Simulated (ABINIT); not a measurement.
Runs of ABINIT 10.8.3 (patched build) on TiPd. It takes space group Pm-3m (No. 221, cubic). The conventional cell has a = 3.180 Å, b = 3.180 Å, c = 3.180 Å, α = 90.00°, β = 90.00°, γ = 90.00°. Pd (site symmetry m-3m) is surrounded by 8 Ti at 2.75 Å. Around Ti (site symmetry m-3m) lie 8 Pd at 2.75 Å. 

```tsv
task	level	potentials or basis	k mesh	cutoff (eV)	fine-grid cutoff	mesh quality	gap on the mesh (eV)	pressure (GPa)
band structure	rPW86PBE	JTH PAW PBE v2.0	8 × 8 × 8	599	1197.3 eV	not flagged	none	6.0
single point	LDA	JTH PAW LDA v2.0	6 × 6 × 6	626	1224.51 eV	not flagged	none	-11.6
band structure	revPBE	JTH PAW PBE v2.0	8 × 8 × 8	599	1197.3 eV	not flagged	none	2.4
band structure	LDA	PseudoDojo NC SR LDA v0.4 stringent	8 × 8 × 8	1143	-	not flagged	none	-11.6
single point	PBE	JTH PAW PBE v2.0	6 × 6 × 6	599	1197.3 eV	not flagged	none	-0.7
band structure	PBEsol	PseudoDojo NC SR PBEsol v0.4 stringent	8 × 8 × 8	1143	-	not flagged	none	(b)
single point	PBE	JTH PAW PBE v2.0	5 × 5 × 5	599	1197.3 eV	coarse	none	0.5
band structure	LDA	PseudoDojo NC SR LDA v0.4.1 standard	8 × 8 × 8	1143	-	not flagged	none	-11.6
single point	LDA	JTH PAW LDA v2.0	5 × 5 × 5	626	1224.51 eV	coarse	none	(a)
```

Alike in all rows: no spin polarisation; cell as given; smearing fermi-dirac 0.05 eV.

Q: Estimate the missing entries.

A: (a) -10.5; (b) -6.9.

Caveats: some runs use coarse meshes; the PAW data sets were made with another functional, which shifts forces and pressure a little (some runs).

A k mesh can miss the band edges, and the runs leave out spin-orbit coupling on Pd.

A gap of «none» marks a metal or a gap under the smearing width.

Wall times with 2 atoms in the input: LDA single point (2 runs), 18 to 31 s each; PBE single point (2 runs), 23 to 33 s each; revPBE band structure, 77 s; rPW86PBE band structure, 1.8 min; PBEsol band structure, 1.9 min; LDA band structure (2 runs), 2.1 min each. They ran on one thread of Arm Neoverse V1. Launch command: `abinit run.abi > log 2>&1`. The times give a sense of scale, and aren't a controlled comparison. The hosts were shared with other jobs.
